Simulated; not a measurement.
# ZnGa2O4: the cost of one run


4 further runs of the same task are left out: 4 set aside as unsound or not needed.

## 1. The starting structure

The cell holds 14 atoms (Ga3O8PrZn2): a = 5.974 Å, b = 5.974 Å, c = 5.974 Å, α = 60.00°, β = 60.00°, γ = 60.00°.

As a file:

```
Zn Pr Ga O
1.0
    -4.22391    0.00000   -4.22391
    -4.22391    4.22391    0.00000
     0.00000    4.22391   -4.22391
Zn Pr Ga O
2 1 3 8
Cartesian
  -4.2239 4.2239 -4.2239
  -6.3359 6.3359 -6.3359
  -1.0796 3.1811 -3.1674
  -1.0560 1.0560 -1.0560
  -3.1679 3.1679 -1.0560
  -3.1679 1.0560 -3.1679
  -7.5108 7.5398 -7.4909
  -3.0701 5.3778 -5.3778
  -5.4002 3.0882 -5.4173
  -5.3838 5.3669 -3.0380
  -5.1930 7.4834 -5.2530
  -5.1666 5.1658 -7.5564
  -3.0424 3.1080 -3.0603
  -7.4897 5.1820 -5.1820
```

The host was relaxed before at PBE: a = 8.448 Å, b = 8.448 Å, c = 8.448 Å, α = 90.00°, β = 90.00°, γ = 90.00° (conventional cell), 10.766 Å³/atom.

Places, in fractions of the supercell: Pr in place of Ga at (0.125, 0.125, 0.625). Its neighbours start displaced at random by about 0.03 Å.

## 2. Band edges of the host over the zone

input.yaml reads:

```yaml
crystal:
  lattice:
    - [0.0, 4.2239121564, 4.2239121564]
    - [4.2239121564, 0.0, 4.2239121564]
    - [4.2239121564, 4.2239121564, 0.0]
  atoms:
    - { symbol: Zn, position: [0.5, 0.5, 0.5] }
    - { symbol: Zn, position: [0.75, 0.75, 0.75] }
    - { symbol: Ga, position: [0.125, 0.125, 0.625] }
    - { symbol: Ga, position: [0.125, 0.625, 0.125] }
    - { symbol: Ga, position: [0.625, 0.125, 0.125] }
    - { symbol: Ga, position: [0.125, 0.125, 0.125] }
    - { symbol: O, position: [0.8865865187, 0.3402404438, 0.8865865187] }
    - { symbol: O, position: [0.3634134813, 0.3634134813, 0.9097595562] }
    - { symbol: O, position: [0.3634134813, 0.3634134813, 0.3634134813] }
    - { symbol: O, position: [0.9097595562, 0.3634134813, 0.3634134813] }
    - { symbol: O, position: [0.8865865187, 0.8865865187, 0.8865865187] }
    - { symbol: O, position: [0.3402404438, 0.8865865187, 0.8865865187] }
    - { symbol: O, position: [0.3634134813, 0.9097595562, 0.3634134813] }
    - { symbol: O, position: [0.8865865187, 0.8865865187, 0.3402404438] }
basis:
  ecutwfc: 420
  xc_grid: 2
kpoints:
  mp_grid: { grid: [6, 6, 6] }
  band_path: { path: [VBM, CBM], npoints: 2 }
hamiltonian:
  xc: pbe
scf:
  occupations: { method: gaussian, width: 0.02 }
output:
  forces: true
  stress: true
  eigenvalues: true
```

Launch:

```sh
dft run input.yaml --threads 8 --pin off --max-ram 16384MiB --backend cpu --events-out ev --progress --plain --runs-dir out
```

Q: Estimate wall time and peak memory on 8 threads of Arm Neoverse V2, shared host.

About 6.9 s, with a peak of 0.87 GiB.
